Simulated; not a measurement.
# AlGaAs₂: course of a relaxation

Theory: DFT r2SCAN, scalar-relativistic, plane waves, PAW. Run with 500 eV cutoff, 12×12×2 k-mesh, Gaussian smearing of 0.02 eV, no spin polarisation.

What was changed: biaxial strain in the a-b plane, c and atoms relaxed: -2.0 %.

Command:

```bash
dft run input.yaml --threads 1 --pin off --max-ram 2560MiB --backend cpu --events-out ev --progress --plain --runs-dir out
```

Input:

```yaml
crystal:
  lattice:
    - [3.9315749506, 0.0, 0.0]
    - [-1.9657874753, 3.4048437841, 0.0]
    - [0.0, 0.0, 19.88656008]
  atoms:
    - { symbol: Al, position: [0.0, 0.0, 0.0002985475] }
    - { symbol: Al, position: [0.6666666667, 0.3333333333, 0.3336318809] }
    - { symbol: Al, position: [0.3333333333, 0.6666666667, 0.6669652142] }
    - { symbol: Ga, position: [0.3333333333, 0.6666666667, 0.1664572731] }
    - { symbol: Ga, position: [0.0, 0.0, 0.4997906064] }
    - { symbol: Ga, position: [0.6666666667, 0.3333333333, 0.8331239397] }
    - { symbol: As, position: [0.6666666667, 0.3333333333, 0.208471664] }
    - { symbol: As, position: [0.3333333333, 0.6666666667, 0.0414381821] }
    - { symbol: As, position: [0.3333333333, 0.6666666667, 0.5418049973] }
    - { symbol: As, position: [0.0, 0.0, 0.3747715154] }
    - { symbol: As, position: [0.0, 0.0, 0.8751383306] }
    - { symbol: As, position: [0.6666666667, 0.3333333333, 0.7081048488] }
basis:
  ecutwfc: 500
kpoints:
  mp_grid: { grid: [12, 12, 2] }
hamiltonian:
  xc: r2scan
scf:
  occupations: { method: gaussian, width: 0.02 }
output:
  forces: true
  stress: true
  eigenvalues: true
relax:
  adjacent_minimum: "off"
  f_tol: 0.008
  max_steps: 40
  cell: { stress_tol: 0.015, fix: [a, b, gamma] }
```

F is the free energy. Steps run on the plane waves of an earlier cell, but the last one, and at times one on the way, on a freshly chosen basis, so a repeated geometry can differ a little in energy. The held parts of the cell keep their stress, so P needn't end at zero.

Steps:

```
step F − F(1) (eV) largest force component (eV/Å) V (Å³/atom) P (GPa)
   1         0.0000                           0.298       22.184     2.38
   2        -0.0247                           0.069       22.151     2.40
   3        -0.0260                           0.011       22.118     2.51
   4        -0.0261                           0.004       22.129     2.46
   5        -0.0260                           0.004       22.129     2.46
```

Relaxed structure:

```xyz
12
Lattice="3.9316 0.0000 0.0000 -1.9658 3.4048 0.0000 0.0000 0.0000 19.8375" Properties=species:S:1:pos:R:3 pbc="T T T"
Al    0.0000    0.0000   -0.0089
Al    1.9658    1.1349    6.6036
Al    0.0000    2.2699   13.2161
Ga    0.0000    2.2699    3.2889
Ga    0.0000    0.0000    9.9014
Ga    1.9658    1.1349   16.5140
As    1.9658    1.1349    4.1470
As    0.0000    2.2699    0.8386
As    0.0000    2.2699   10.7595
As    0.0000    0.0000    7.4511
As    0.0000    0.0000   17.3720
As    1.9658    1.1349   14.0636
```

Symmetry: R3m, No. 160, trigonal system. Conventional cell: a = 3.932 Å, b = 3.932 Å, c = 19.838 Å, α = 90.00°, β = 90.00°, γ = 120.00°. Al (site symmetry 3m) is surrounded by 4 As at 2.42 to 2.46 Å. Ga (site symmetry 3m) has 4 As at 2.43 to 2.45 Å as nearest neighbours. As (site symmetry 3m) has 3 Ga at 2.43 Å and 1 Al at 2.46 Å as nearest neighbours. Around As (site symmetry 3m) lie 3 Al at 2.42 Å and 1 Ga at 2.45 Å.

The run converged. Time: 4.8 min on 1 thread of AMD EPYC 9R45 96-Core Processor (Zen 5) (shared host), peak memory 1.4 GiB.